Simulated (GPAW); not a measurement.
# HfTe2 (P-3m1) in GPAW: convergence with bands over the usual count

Aim: find how far bands over the usual count must go before the results for HfTe2 settle, at PBE. This setting moves, with any that are tied to it; all else stays.

Program: GPAW 26.7.0. These are calculated values, not measurements. Logs are shortened: lines on timing, memory, paths and dates and some standing lists are left out, and cuts for length are marked. The log counts tension as positive stress, the text compression.

### 1 The structure

Symmetry: P-3m1, No. 164, trigonal system. The conventional cell has a = 3.992 Å, b = 3.992 Å, c = 7.032 Å, α = 90.00°, β = 90.00°, γ = 120.00°. Hf (site symmetry -3m) has 6 Te at 2.89 Å as nearest neighbours. Te (site symmetry 3m) has 3 Hf at 2.89 Å as nearest neighbours.

The cell is a database's computed one.

### 2 With bands over the usual count 0.72

Contents of run.py:

```python
from ase.dft.bandgap import bandgap
from ase.io import read, write
from ase.units import GPa
from gpaw import GPAW, PW

atoms = read('POSCAR')

calc = GPAW(mode=PW(600),
            xc='PBE',
            kpts={'size': (6, 6, 3), 'gamma': True},
            occupations={'name': 'fermi-dirac', 'width': 0.05},
            nbands=17,
            convergence={'density': 1e-05, 'energy': 1e-05},
            maxiter=100,
            txt='gpaw.txt')
atoms.calc = calc
energy = atoms.get_potential_energy()
forces = atoms.get_forces()
stress = atoms.get_stress()
calc.write('gs.gpw')
write('result.traj', atoms)
print(f'Energy: {energy:.6f} eV')
print('Forces (eV/A):')
print(forces.round(4))
print('Stress (GPa):', (stress / GPa).round(3))
print('Fermi level:', round(calc.get_fermi_level(), 4), 'eV')
print(f'Gap: {bandgap(calc)[0]:.4f} eV, direct: {bandgap(calc, direct=True)[0]:.4f} eV')
```

Contents of POSCAR:

```
HfTe2
1.0
    3.9924001523      0.0000000000      0.0000000000
   -1.9962000762      3.4575199540      0.0000000000
    0.0000000000      0.0000000000      7.0323627100
Hf Te
1 2
Direct
    0.0000000000      0.0000000000      0.0000000000
    0.6666666667      0.3333333333      0.7526993500
    0.3333333333      0.6666666667      0.2473006500
```

Potentials or basis: GPAW PAW data sets (gpaw-data 1.2.1), pw.

The run is started by

```
$ OMP_NUM_THREADS=1 python run.py
```

Wall time 18 s (1 thread of Arm Neoverse V1, shared host); peak memory 0.18 GiB.

What came out:

- Free energy: -16.4018 eV
- Pressure: 0.5 GPa
- Largest force: 0.219 eV/Å
- Band gap on the k mesh: none (metal or under the smearing width)

### 3 With bands over the usual count 0.8

run.py: that of step 2 with these lines changed.

```diff
@@ -11,3 +11,3 @@
             occupations={'name': 'fermi-dirac', 'width': 0.05},
-            nbands=17,
+            nbands=19,
             convergence={'density': 1e-05, 'energy': 1e-05},
```

POSCAR is that of step 2.

Potentials or basis: GPAW PAW data sets (gpaw-data 1.2.1), pw.

The run is started by

```
$ OMP_NUM_THREADS=1 python run.py
```

It took 20 s on 1 thread of Arm Neoverse V1, shared host; peak memory 0.19 GiB.

The run converged. Its results:

- Free energy: -16.4018 eV
- Pressure: 0.5 GPa
- Largest force: 0.219 eV/Å
- Band gap on the k mesh: none (metal or under the smearing width)

### 4 With bands over the usual count 0.9

run.py: that of step 3 with these lines changed.

```diff
@@ -11,3 +11,3 @@
             occupations={'name': 'fermi-dirac', 'width': 0.05},
-            nbands=19,
+            nbands=22,
             convergence={'density': 1e-05, 'energy': 1e-05},
```

POSCAR is that of step 3.

The run is started by

```
$ OMP_NUM_THREADS=1 python run.py
```

It took 23 s on 1 thread of Arm Neoverse V1, shared host; peak memory 0.19 GiB.

It converged, with:

| Item | Value |
| --- | --- |
| Free energy | -16.4018 eV |
| Pressure | 0.5 GPa |
| Largest force | 0.219 eV/Å |
| Band gap on the k mesh | none (metal or under the smearing width) |

### 5 With bands over the usual count 1

run.py: that of step 4 with these lines changed.

```diff
@@ -11,3 +11,3 @@
             occupations={'name': 'fermi-dirac', 'width': 0.05},
-            nbands=22,
+            nbands=24,
             convergence={'density': 1e-05, 'energy': 1e-05},
```

POSCAR is that of step 4.

The run is started by

```
$ OMP_NUM_THREADS=1 python run.py
```

Wall time 25 s (1 thread of Arm Neoverse V1, shared host); peak memory 0.19 GiB.

Results (log left out):

```
Free energy            : -16.4018 eV
Pressure               : 0.5 GPa
Largest force          : 0.219 eV/Å
Band gap on the k mesh : none (metal or under the smearing width)
```

### 6 With bands over the usual count 1.3

run.py: that of step 5 with these lines changed.

```diff
@@ -11,3 +11,3 @@
             occupations={'name': 'fermi-dirac', 'width': 0.05},
-            nbands=24,
+            nbands=31,
             convergence={'density': 1e-05, 'energy': 1e-05},
```

POSCAR is that of step 5.

Potentials or basis: GPAW PAW data sets (gpaw-data 1.2.1), pw.

The run is started by

```
$ OMP_NUM_THREADS=1 python run.py
```

It took 33 s on 1 thread of Arm Neoverse V1, shared host; peak memory 0.2 GiB.

It converged, with:

| Item | Value |
| --- | --- |
| Free energy | -16.4018 eV |
| Pressure | 0.5 GPa |
| Largest force | 0.219 eV/Å |
| Band gap on the k mesh | none (metal or under the smearing width) |

### 7 With bands over the usual count 1.7

run.py: that of step 6 with these lines changed.

```diff
@@ -11,3 +11,3 @@
             occupations={'name': 'fermi-dirac', 'width': 0.05},
-            nbands=31,
+            nbands=40,
             convergence={'density': 1e-05, 'energy': 1e-05},
```

POSCAR is that of step 6.

The run is started by

```
$ OMP_NUM_THREADS=1 python run.py
```

Wall time 40 s (1 thread of Arm Neoverse V1, shared host); peak memory 0.21 GiB.

The run converged. Its results:

| Item | Value |
| --- | --- |
| Free energy | -16.4018 eV |
| Pressure | 0.5 GPa |
| Largest force | 0.219 eV/Å |
| Band gap on the k mesh | none (metal or under the smearing width) |

### 8 With bands over the usual count 2.5

run.py: that of step 7 with these lines changed.

```diff
@@ -11,3 +11,3 @@
             occupations={'name': 'fermi-dirac', 'width': 0.05},
-            nbands=40,
+            nbands=59,
             convergence={'density': 1e-05, 'energy': 1e-05},
```

POSCAR is that of step 7.

Potentials or basis: GPAW PAW data sets (gpaw-data 1.2.1), pw.

The run is started by

```
$ OMP_NUM_THREADS=1 python run.py
```

gpaw.txt:

```text
__  _  _
 | _ |_)|_||  |
 |__||  | ||/\| - 26.7.0

Input parameters:
  mode=PW(ecut=600.0),
  convergence={'density': 1e-05, 'energy': 1e-05},
  kpts=MonkhorstPack(size=(6, 6, 3), gamma=True),
  maxiter=100,
  nbands=59,
  occupations=Occupations(name='fermi-dirac', width=0.05),
  xc=XC(name='PBE')

Diagonalizing LCAO Hamiltonian
Converting LCAO to pw mode

             Te

         Te

       Hf

Atoms  # Å, Bohr magnetons
|   | symbol |         x |        y |        z |    initial magnetic moments |
|---|--------|-----------|----------|----------|-----------------------------|
| 0 |     Hf |  0.000000 | 0.000000 | 0.000000 | ( 0.0000,  0.0000,  0.0000) |
| 1 |     Te |  1.996200 | 1.152507 | 5.293255 | ( 0.0000,  0.0000,  0.0000) |
| 2 |     Te | -0.000000 | 2.305013 | 1.739108 | ( 0.0000,  0.0000,  0.0000) |

Unit cell  # Å
| periodic |         x |        y |        z |  lengths |     angles |
|----------|-----------|----------|----------|----------|------------|
|      yes |  3.992400 | 0.000000 | 0.000000 | 3.992400 |  90.000000 |
|      yes | -1.996200 | 3.457520 | 0.000000 | 3.992400 |  90.000000 |
|      yes |  0.000000 | 0.000000 | 7.032363 | 7.032363 | 120.000000 |

Number of symmetries: 12
Symmetry operations  # r_c * U_cc + t_c -> r_c
|    | kind |            matrix            |
|----|------|------------------------------|
|  0 |  σ   |  1, 1, 0,  0,-1, 0,  0, 0, 1 |
|  1 |  S6  |  1, 1, 0, -1, 0, 0,  0, 0,-1 |
|  2 |  E   |  1, 0, 0,  0, 1, 0,  0, 0, 1 |
|  3 |  C2  |  1, 0, 0, -1,-1, 0,  0, 0,-1 |
|  4 |  C2  |  0, 1, 0,  1, 0, 0,  0, 0,-1 |
|  5 |  C3  |  0, 1, 0, -1,-1, 0,  0, 0, 1 |
|  6 |  S6  |  0,-1, 0,  1, 1, 0,  0, 0,-1 |
|  7 |  σ   |  0,-1, 0, -1, 0, 0,  0, 0, 1 |
|  8 |  σ   | -1, 0, 0,  1, 1, 0,  0, 0, 1 |
|  9 |  i   | -1, 0, 0,  0,-1, 0,  0, 0,-1 |
| 10 |  C3  | -1,-1, 0,  1, 0, 0,  0, 0, 1 |
| 11 |  C2  | -1,-1, 0,  0, 1, 0,  0, 0,-1 |

BZ-sampling:
  Number of BZ points: 108
  Number of IBZ points: 17

  Monkhorst-Pack size: [6, 6, 3]
  Monkhorst-Pack shift: [0.08333333333333333, 0.08333333333333333, 0.0]

K-points  # in reciprocal-cell coordinates
|     |                                coordinates |     weight |
|-----|--------------------------------------------|------------|
|   0 | (  0.00000000,   0.00000000,   0.00000000) | 0.00925926 |
|   1 | (  0.00000000,   0.00000000,   0.33333333) | 0.01851852 |
|   2 | (  0.16666667,   0.00000000,  -0.33333333) | 0.05555556 |
|   3 | (  0.16666667,   0.00000000,   0.00000000) | 0.05555556 |
|   4 | (  0.16666667,   0.00000000,   0.33333333) | 0.05555556 |
|   5 | (  0.33333333,  -0.16666667,   0.00000000) | 0.05555556 |
|   6 | (  0.33333333,  -0.16666667,   0.33333333) | 0.11111111 |
|   7 | (  0.33333333,   0.00000000,  -0.33333333) | 0.05555556 |
|   8 | (  0.33333333,   0.00000000,   0.00000000) | 0.05555556 |
|   9 | (  0.33333333,   0.00000000,   0.33333333) | 0.05555556 |
| ... |                                            |            |
|  16 | (  0.50000000,   0.50000000,   0.33333333) | 0.05555556 |

Plane wave coefficients: 3273
Cutoff: 600.0 eV

Spin-components: 1 (collinear spins)
Bands:           59
Projectors:      16
Spin-degeneracy: 2
Datatype:        complex128

Parallelization:
  kpt:    1
  domain: 1
  band:   1

Density:
  Valence electrons: 24.0
  Components: 1
  Grid points: [24 24 40]
  Charge: 0.0  # |e|

Potential:
  Grid points: [24 24 40]

species:
  Hf:
    name:    Hafnium
    Z:       72.0
    valence: 12
    core:    60
    charge:  0.0  # [|e|]
    compensation charges:
      type: gauss
      rc: 0.41  # [Å]
      lmax: 2
    cutoffs:
      filter: 2.36  # [Å]
      core: 4.02  # [Å]
    projectors
    | kind |    occ | energy [eV] | rcut [Å] |
    |------|--------|-------------|----------|
    |   5s |  2.000 |     -66.831 |    1.397 |
    |   6s |  2.000 |      -5.097 |    1.397 |
    |   5p |  6.000 |     -35.599 |    1.307 |
    |   6p |  0.000 |      -1.401 |    1.307 |
    |   5d |  2.000 |      -2.699 |    1.334 |
    |    d |        |      24.513 |    1.334 |

    Using partial waves for Hf as LCAO basis

  Te:
    name:    Tellurium
    Z:       52.0
    valence: 6
    core:    46
    charge:  0.0  # [|e|]
    compensation charges:
      type: gauss
      rc: 0.36  # [Å]
      lmax: 2
    cutoffs:
      filter: 2.09  # [Å]
      core: 3.17  # [Å]
    projectors
    | kind |    occ | energy [eV] | rcut [Å] |
    |------|--------|-------------|----------|
    |   5s |  2.000 |     -15.089 |    1.180 |
    |   5p |  4.000 |      -5.955 |    1.196 |
    |    s |        |      12.123 |    1.180 |
    |    p |        |      21.256 |    1.196 |
    |    d |        |       0.000 |    1.238 |

    Using partial waves for Te as LCAO basis

Reference energy: -779467.482143  # eV

eigensolver:
  PPCG
  Converge bands: occupied
  niter=2

density mixing:
  MSR1-Mixer
  Pratt-step length: 0.05
  Maximum mixing coefficient: 0.75
  Old densities: 10
  SVD Regularization: 0.005
  Good broyden scale: 1.0
  Trust region scale: 1.0
  Backstep threshold: 4.0
  History deletion threshold: 6.0
  Fourier metric: weight=20.0, sigma=0.015

occupation numbers:
  Fermi-Dirac:
    width: 0.0500  # eV

poisson solver:
  ecut: 4800.0  # eV

xc functional:
  name: PBE with 2 nearest neighbor stencil

convergence criteria:
- Maximum integral of absolute [dens]ity change: 1e-05 electrons / valence electron
- Maximum [total energy] change in last 3 cyles: 1e-05 eV / valence electron
- Maximum integral of absolute [eigenst]ate change: 4e-08 eV^2 / valence electron
maximum number of iterations: 100

SCF iterations
|iter     | |      energy | eigst |  dens |
|---------|-|-------------|-------|-------|
|iter:   1| |  -16.441253 | +0.51 |       |
|iter:   2| |  -16.564797 | -1.43 | -1.16 |
|iter:   3| |  -16.572404 | -2.61 | -1.18 |
|iter:   4| |  -16.466148 | -3.14 | -1.36 |
|iter:   5| |  -16.396124 | -3.74 | -1.62 |
|iter:   6| |  -16.397032 | -4.20 | -2.22 |
|iter:   7| |  -16.397058 | -5.83 | -3.09 |
|iter:   8| |  -16.397055c| -7.27 | -3.67 |
|iter:   9| |  -16.397055c| -7.68c| -4.39 |
|iter:  10| |  -16.397055c| -8.39c| -4.91 |
|iter:  11| |  -16.397055c| -9.35c| -5.64c|

Converged in 11 steps
Energy contributions relative to reference atoms: (reference = -779467.482143)

Energy contributions:
  Kinetic:          24.298908
  Coulomb:         -25.565555
  Zero:             -0.121600
  External:          0.000000
  Xc:              -15.004035
  Entropy:          -0.009549
  Spinorbit:         0.000000
  ----------------------------
  Free energy:     -16.401829
  Extrapolated:    -16.397055

dipole moment: (-7.247767, -12.553501, -25.532976)  # |e|*Ang

Fermi level: 5.806
Eigenvalues  # (at kpt = [0.000, 0.000, 0.000])
| band index |      eig [eV] | occ [0-2] |
|------------|---------------|-----------|
|          0 |       -57.089 |     2.000 |
|        ... |               |           |
|          2 |       -25.871 |     2.000 |
|          3 |       -25.871 |     2.000 |
|          4 |        -6.278 |     2.000 |
|          5 |        -5.005 |     2.000 |
|          6 |         0.845 |     2.000 |
|          7 |         3.570 |     2.000 |
|          8 |         3.570 |     2.000 |
|          9 |         5.535 |     1.991 |
|         10 |         6.056 |     0.013 |
|         11 |         6.056 |     0.013 |
|         12 |         6.635 |     0.000 |
|         13 |         6.651 |     0.000 |
|         14 |         6.651 |     0.000 |
|         15 |         9.761 |     0.000 |
|         16 |         9.761 |     0.000 |
|         17 |         9.935 |     0.000 |
|        ... |               |           |
|         58 |        35.714 |     0.000 |

No gap
No difference between direct/indirect transitions

Forces  # eV/Ang
|        x |        y |        z |
|----------|----------|----------|
|  0.00000 | -0.00000 |  0.00000 |  # Hf   0
|  0.00000 | -0.00000 | -0.21890 |  # Te   1
| -0.00000 |  0.00000 |  0.21890 |  # Te   2

Stress tensor  # eV/Ang^3
|        x |         y |         z |
|----------|-----------|-----------|
| 0.000123 |  0.000000 |  0.000000 |
| 0.000000 |  0.000123 | -0.000000 |
| 0.000000 | -0.000000 | -0.009317 |

# Writing to gs.gpw (mode='')
```

Wall time 65 s (1 thread of Arm Neoverse V1, shared host); peak memory 0.23 GiB.

Results:

```yaml
Free_energy: -16.4018 eV
Pressure: 0.5 GPa
Largest_force: 0.219 eV/Å
Band_gap_on_the_k_mesh: none (metal or under the smearing width)
```

### 9 Summary

```tsv
bands over the usual count	energy less the tightest run, at zero smearing (meV/atom)	SCF cycles	CPU time (s)	peak memory (GiB)
0.72	0.00	10	18	0.18
0.8	0.00	10	20	0.19
0.9	0.00	10	23	0.19
1	0.00	10	25	0.19
1.3	0.00	10	33	0.2
1.7	0.00	10	40	0.21
2.5	0.00	11	65	0.23
```

Against the tightest run, the energy stays within 1 meV/atom from 0.72 on. The tightest run that finished is the yardstick and may itself not be fully converged.

Caveats: this functional lacks dispersion, which binds the layers, so the pressure and a relaxed spacing across them are unreliable.
